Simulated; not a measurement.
Varying the input for AgSbSe2

All trials start from this input:

```yaml
crystal:
  lattice:
    - [4.094801, 0.0, 0.0]
    - [0.0, 4.094801, 0.0]
    - [0.0, 0.0, 5.78015]
  atoms:
    - { symbol: Ag, position: [0.0, 0.0, 0.0] }
    - { symbol: Sb, position: [0.5, 0.5, 0.5] }
    - { symbol: Se, position: [0.0, 0.0, 0.5] }
    - { symbol: Se, position: [0.5, 0.5, 0.0] }
basis:
  ecutwfc: 420
kpoints:
  mp_grid: { grid: [4, 4, 4] }
hamiltonian:
  xc: pbe
scf:
  occupations: { method: gaussian, width: 0.1 }
output:
  forces: true
  stress: true
  eigenvalues: true
```

Command:

```bash
dft run input.yaml --threads 1 --pin off --max-ram 1331MiB --backend cpu --events-out ev --progress --plain --runs-dir out
```

The run converges in 6 SCF iterations on 18 irreducible k-points: pressure -0.84 GPa, no gap.

The inputs are trials, many of them unsound on purpose. Their numbers show the effect of the settings and aren't properties of the material. Each trial's input is given as a difference from the reference's; energies are extrapolated to zero smearing where there is one, and pressure is positive in compression. Charged cells sit in a uniform background, and their pressures hang on that convention.

Trial 1:

```diff
 basis:
+  ecutrho_ratio: 8
 kpoints:
-  mp_grid: { grid: [4, 4, 4] }
+  mp_grid: { grid: [1, 1, 1] }
+  band_path: { path: [[0, 0, 0], [0.5, 0, 0], [0.5, 0.5, 0.5]], npoints: 4 }
 scf:
+  lower_state_search: standard
+  n_extra_bands: 30
```

The run converges in 9 SCF iterations on 1 irreducible k-point: energy 366 meV per atom above the reference, pressure 2.78 GPa, no gap.

Trial 2:

```diff
 basis:
-  ecutwfc: 420
+  ecutwfc: "20 Ry"
 hamiltonian:
+  dispersion: d3bj
 scf:
-  occupations: { method: gaussian, width: 0.1 }
+  occupations: { method: fermi_dirac, width: "1000 K" }
+  mixing: { ndim: 12 }
+  initial_density: { chi_scale: 0, normalization: atom }
+  max_iter: 75
```

The run converges in 10 SCF iterations on 18 irreducible k-points: pressure -3.62 GPa, no gap. It warns that the cutoff lies under the recommended one, 420 eV for these potentials.

Trial 3:

```diff
+total_charge: -0.1
 output:
-  stress: true
+  stress: false
```

The run converges in 7 SCF iterations on 18 irreducible k-points: no gap.

Trial 4:

```diff
 basis:
+  ecutrho_ratio: 4
 scf:
-  occupations: { method: gaussian, width: 0.1 }
+  occupations: { method: cold, width: 0.37 }
```

The run converges in 6 SCF iterations on 18 irreducible k-points: energy 3.31 meV per atom above the reference, pressure -0.79 GPa, no gap.

Trial 5:

```diff
 basis:
-  ecutwfc: 420
+  ecutwfc: "47 Ry"
```

The run converges in 6 SCF iterations on 18 irreducible k-points: energy 1.19 meV per atom below the reference, pressure -0.84 GPa, no gap.

Wall time of the runs with 4 atoms in the input: PBE+D3(BJ) single point, 5.6 s; PBE single point (5 runs), 6.7 to 13 s each. They ran on one thread (processor not recorded). The times give a sense of scale, and aren't a controlled comparison. The program was a development build.
